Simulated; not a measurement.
# YbSb (Fm-3m): convergence test of the k-point mesh in Python

How fine a k-point mesh does YbSb (Fm-3m) need? The task is a convergence test of the k-point mesh, for YbSb (Fm-3m).

All numbers are computed with the Python package of the program. Level of theory: DFT PBE, plane waves, PAW.

### 1 The system

The structure is cubic, space group Fm-3m (No. 225). The conventional cell has a = 5.922 Å, b = 5.922 Å, c = 5.922 Å, α = 90.00°, β = 90.00°, γ = 90.00°. Around Yb (site symmetry m-3m) lie 6 Sb at 2.96 Å. Sb (site symmetry m-3m) has 6 Yb at 2.96 Å as nearest neighbours.

The script holds or builds the structure itself.

### 2 Script

kconv_ybsb.py reads:

```python
"""Convergence of YbSb with the k-point mesh."""

import dft

structure = (
    dft.Lattice.fcc(5.922)
    .space_group(225)
    .atom("Yb", [0.0, 0.0, 0.0])
    .atom("Sb", [0.5, 0.0, 0.0])
    .primitive()
)

base = (
    structure.calculation()
    .functional("PBE")
    .basis(420)
    .occupations(dft.OccupationsMethod.FERMI_DIRAC, width=0.1)
    .forces()
    .stress()
)

rows = []
for value in [0.8, 0.6, 0.5, 0.4, 0.33]:
    data = base.kpoints(spacing=value).run().report
    rows.append((value, data["free_energy_ev"] / len(data["lattice"]["sites"]), data["n_iterations"], sum(data["stress_gpa"][i][i] for i in range(3)) / 3, max(abs(f) for row in data["forces_ev_ang"] for f in row), data["n_kpoints"]))

print("spacing (1/A)   F/atom (eV)    iterations       P (GPa)  max force (eV/A)      k-points")
for row in rows:
    print(f"{str(row[0]):>12s}  {row[1]:12.5f}  {row[2]:12d}  {row[3]:12.3f}  {row[4]:16.4f}  {row[5]:12d}")

# differences from the last row
for row in rows[:-1]:
    shift = 1000 * (row[1] - rows[-1][1])
    print(f"{row[0]}: {shift:+.2f} meV/atom" + ("  (within 1 meV)" if abs(shift) < 1 else ""))
```

### 3 The input behind the calls

The engine receives this input (first run):

```yaml
crystal:
  lattice:
    bravais: fcc
    a: 5.922
  space_group: 225
  atoms:
    - { symbol: Yb, position: [0.0, 0.0, 0.0] }
    - { symbol: Sb, position: [0.5, 0.0, 0.0] }
  reduce_to_primitive: true
basis:
  ecutwfc: 420.0
kpoints:
  mp_grid:
    kspacing: 0.8
hamiltonian:
  xc: pbe
scf:
  occupations:
    method: fermi_dirac
    width: 0.1
output:
  forces: true
  stress: true
```

### 4 The run

Run with:

```bash
> python kconv_ybsb.py
```

The program printed:

```text
spacing (1/A)   F/atom (eV)    iterations       P (GPa)  max force (eV/A)      k-points
         0.8  -10140.46161             7         9.993            0.0000             4
         0.6  -10140.50171             7         9.771            0.0000             8
         0.5  -10140.50171             7         9.771            0.0000             8
         0.4  -10140.51441             7         9.660            0.0000            10
        0.33  -10140.50878             8         9.468            0.0000            16
0.8: +47.16 meV/atom
0.6: +7.07 meV/atom
0.5: +7.07 meV/atom
0.4: -5.63 meV/atom
```

It took 6.4 s on 1 thread, shared host.

### 5 What changed from run to run

The engine's inputs for some of the other runs:

Run 3, against run 1:

```diff
@@ -14 +14 @@
-    kspacing: 0.8
+    kspacing: 0.5
```

Run 4, against run 1:

```diff
@@ -14 +14 @@
-    kspacing: 0.8
+    kspacing: 0.4
```

Run 5, against run 1:

```diff
@@ -14 +14 @@
-    kspacing: 0.8
+    kspacing: 0.33
```

### 6 What each run gave

One row for each of the 5 runs:

```tsv
run	k spacing	energy from run 5 (meV/atom)	pressure (GPa)	SCF cycles	CPU time (s)
1	0.8	47.16	9.99	7	0.74
2	0.6	7.07	9.77	7	0.81
3	0.5	7.07	9.77	7	0.81
4	0.4	-5.63	9.66	7	0.93
5	0.33	0.00	9.47	8	1.4
```

Energies are free energies F = E - TS of the smeared occupations. 

### 7 Results

| quantity | value |
| --- | --- |
| runs compared | 5 |
| last run but one, from the last | -5.63 meV/atom |
| within 5 meV/atom of the last run from | no earlier run |

In words: The last two runs still differ by 5.6 meV/atom, so the sweep hasn't reached convergence. The error takes both signs: k-point sampling isn't variational, and a metal's Fermi surface makes it slow. Caveats:
- Semilocal functionals put the nearly full 4f shell of Yb too close to the Fermi level.
- A Fermi-Dirac width this large means warm electrons, whose thermal share enters the free energy.
- At these settings the cell as given stands under about 9 GPa, so it isn't at this functional's equilibrium volume.
- The structure is a deposited one; the phase is the one named, whichever is stable at ambient conditions.
- Shifts are counted from the finest mesh, which is itself no proven limit.
